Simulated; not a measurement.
**Na: the effect of target pressure**

The system is Na.

```xyz
1
Lattice="-2.1410 2.1410 2.1410 2.1410 -2.1410 2.1410 2.1410 2.1410 -2.1410" Properties=species:S:1:pos:R:3 pbc="T T T"
Na    0.0000    0.0000    0.0000
```

Alike in all runs:

* Program: an electronic-structure code
* Task: relaxation of cell and atoms
* Functional: PBEsol
* Potentials or basis: all-electron LAPW, scalar-relativistic
* Basis error allowed: 0.001 eV/atom
* k mesh: 9 × 9 × 9
* Occupations: fermi-dirac, width 0.05 eV
* Spin: no spin polarisation

Each run relaxes the cell or the atoms first.

Q: One run gave: relaxed volume 21.97 Å³/atom. Which target pressure did it use?
A. 20 GPa
B. 0 GPa
C. 10 GPa
D. 30 GPa
E. 5 GPa

A: C.

```csv
target pressure,relaxed volume (Å³/atom)
0 GPa,36.21
5 GPa,25.83
10 GPa,21.97
20 GPa,18.10
30 GPa,15.97
```

Caveats: the volume moved by over 15 % (some runs).

Time and hardware: 5 timed runs behind this (PBEsol cell relaxation) took 15 to 37 s of wall time each (median 24 s), on one thread of Intel Xeon at 2.5 GHz (Skylake/Cascade Lake). The hosts were shared, so the times are rough. The program was a development build.
